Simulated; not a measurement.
# Relativistic treatment of MgTl

```
Mg Tl
1.0
     3.63500    0.00000    0.00000
     0.00000    3.63500    0.00000
     0.00000    0.00000    3.63500
Mg Tl
1 1
Direct
  0.00000 0.00000 0.00000
  0.50000 0.50000 0.50000
```

Atoms are numbered in the order listed.

The cell is COD entry 1523145, as deposited and not checked against the literature; nothing was relaxed. It is an old determination, and later ones may differ.

One fixed cell is solved with PBE by all-electron LAPW under different relativistic treatments. Pressure is positive in compression.

The runs use a Γ-centred 9×9×9 k mesh, Fermi–Dirac smearing of 0.05 eV, basis error target 0.5 meV/atom, no spin polarisation.

```csv
setting,P (GPa)
scalar-relativistic,1.51
non-relativistic,?
with spin–orbit coupling,?
"scalar-relativistic, inner shells corrected to Dirac",1.54
```

**Question.** What belongs in the row "non-relativistic", column "P (GPa)"?

**Answer.** 4.38.

**Question.** What belongs in the row "with spin–orbit coupling", column "P (GPa)"?

**Answer.** 0.87.

Cost: 4 timed runs behind this (inputs of 2 atoms) needed 7.5 s to 1.7 min of wall time each, on one thread of Arm Neoverse V1 (where recorded). Some hosts were shared, and the program was a development build.
